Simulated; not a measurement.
Ti2Ag:

```
Ag Ti
1.0
    -1.47266    1.47266    5.91196
     1.47266   -1.47266    5.91196
     1.47266    1.47266   -5.91196
Ag Ti
1 2
Direct
  0.00000 0.00000 0.00000
  0.67151 0.67151 0.00000
  0.32849 0.32849 0.00000
```

The cell comes from a database or a generator and needn't be the stable form of this composition.

| Property | Result |
| --- | --- |
| Program | unnamed code |
| Task | relaxation of cell and atoms |
| Functional | BLYP |
| Potentials or basis | built-in PAW |
| Cutoff | 420 eV (not typed: the program's choice for these potentials) |
| k mesh | 13 × 13 × 13 |
| Occupations | fermi-dirac, width 0.05 eV |
| Spin | no spin polarisation |

At the start: volume 17.10 Å³/atom.

Q: Where does the relaxation end?

A: It ends after 8 steps and the volume is 18.09 Å³/atom (+5.8 %); space group I4/mmm (No. 139, to 0.05 Å).

The path:
| step | energy change (eV) | largest force (eV/Å) | volume (Å³) |
| --- | --- | --- | --- |
| 1 | 0.0000 | 0.2194 | 51.29 |
| 2 | -0.0593 | 0.0075 | 53.98 |
| 3 | -0.0609 | 0.0477 | 54.39 |
| 4 | -0.0617 | 0.0227 | 54.39 |
| 5 | -0.0622 | 0.0009 | 54.27 |
| 6 | -0.0631 | 0.0011 | 54.27 |
| 7 | -0.0631 | 0.0001 | 54.28 |
| 8 | -0.0631 | 0.0001 | 54.28 |

Final structure:
```
CELL_PARAMETERS angstrom
-1.48276 1.48276 6.17275
1.48276 -1.48276 6.17275
1.48276 1.48276 -6.17275
ATOMIC_POSITIONS crystal
Ag 0.00000 0.00000 0.00000
Ti 0.67431 0.67431 0.00000
Ti 0.32569 0.32569 0.00000
```

Caveat: the plane-wave basis is chosen anew once the cell has moved, so the energies of steps on either side of that aren't comparable; the PAW data sets come from PBE, with cores solved anew for the run's functional, which leaves a small shift of forces and pressure.

The BLYP cell relaxation behind this (3 atoms in its input) took 2.2 min of wall time on 2 threads of Intel Xeon at 2.5 GHz (Skylake/Cascade Lake), with a peak memory of 0.55 GiB. Command: `dft run input.yaml --threads 2 --pin off --max-ram 5632MiB --backend cpu --events-out ev --progress --plain --runs-dir out`. The host was shared, so the time is rough. The program was a development build.
